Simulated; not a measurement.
# Does relaxation matter for the field gradients of NbPO5?

Start: an entry of the Crystallography Open Database (COD), taken as it stands.

```cif
data_NbPO5
_symmetry_space_group_name_H-M 'P4/n:1'
_symmetry_Int_Tables_number 85
_cell_length_a 6.3898
_cell_length_b 6.3898
_cell_length_c 4.1055
_cell_angle_alpha 90.000
_cell_angle_beta 90.000
_cell_angle_gamma 90.000
loop_
_atom_site_label
_atom_site_type_symbol
_atom_site_symmetry_multiplicity
_atom_site_Wyckoff_symbol
_atom_site_fract_x
_atom_site_fract_y
_atom_site_fract_z
Nb Nb 2 c 0.5000 0.0000 0.7824
P P 2 b 0.5000 0.5000 0.5000
O5 O 2 c 0.5000 0.0000 0.2077
O7 O 8 g 0.0231 0.1946 0.2861
```

One atom of each set is listed.

Method: Kohn–Sham DFT, PBE, plane waves and PAW, scalar-relativistic, 420 eV cutoff, Γ-centred 4×4×6 k-points, Fermi–Dirac smearing 0.02 eV.

The largest force at the start is 0.67 eV/Å. Relaxing the ions at fixed cell moves them by 0.072 Å at most (atom 11, O) and 0.055 Å rms. End positions:

Nb (0.5000, 0.0000, 0.7842)
P (0.5000, 0.5000, 0.5000)
O5 (0.5000, 0.0000, 0.2142)
O7 (0.0341, 0.1935, 0.2834)

```
site  moved (Å)                         first shell before                          first shell after  V_zz before (10²¹ V/m²)  η before
  Nb      0.008                         5 O at 1.75–1.98 Å                         5 O at 1.77–1.99 Å                     1.21      0.00
   P      0.000                              4 O at 1.53 Å                              4 O at 1.54 Å                     1.24      0.00
  O5      0.027                             1 Nb at 1.75 Å                             1 Nb at 1.77 Å                    -0.63      0.00
  O7      0.072  1 P at 1.53 Å, 1 Nb at 1.98 Å, angle 151°  1 P at 1.54 Å, 1 Nb at 1.99 Å, angle 149°                     9.73      0.03
```

Task: How do the gradients change?

Result: 

| site | V_zz after | η after | change of V_zz |
| --- | --- | --- | --- |
| Nb | -0.12 | 0.00 | -1.33 |
| P | 1.11 | 0.00 | -0.13 |
| O5 | -0.42 | 0.00 | +0.21 |
| O7 | 9.93 | 0.06 | +0.20 |

The largest change of V_zz is on Nb, from 1.21 to -0.12. In per cent, |V_zz| changes by -10 on P, -34 to +2 on O (all sites that start above 0.5, bar those whose gradient vanishes or changes sign or whose main axis turns by over 40°). V_zz changes sign on Nb (same axis).

Without spin–orbit coupling (the program notes it for Nb) the gradients can shift by some per cent, and by up to a factor of two, as the program warns.

Cost: of two timed runs behind this (inputs of 14 atoms), the shorter took 20 s of wall time and the longer 74 s, on one thread of Intel Xeon Platinum 8375C (Ice Lake). Launch command: `dft run input.yaml --threads 1 --pin off --max-ram 2560MiB --backend cpu --events-out ev --progress --plain --runs-dir out`. The hosts were shared, so the times are rough. The program was a development build.
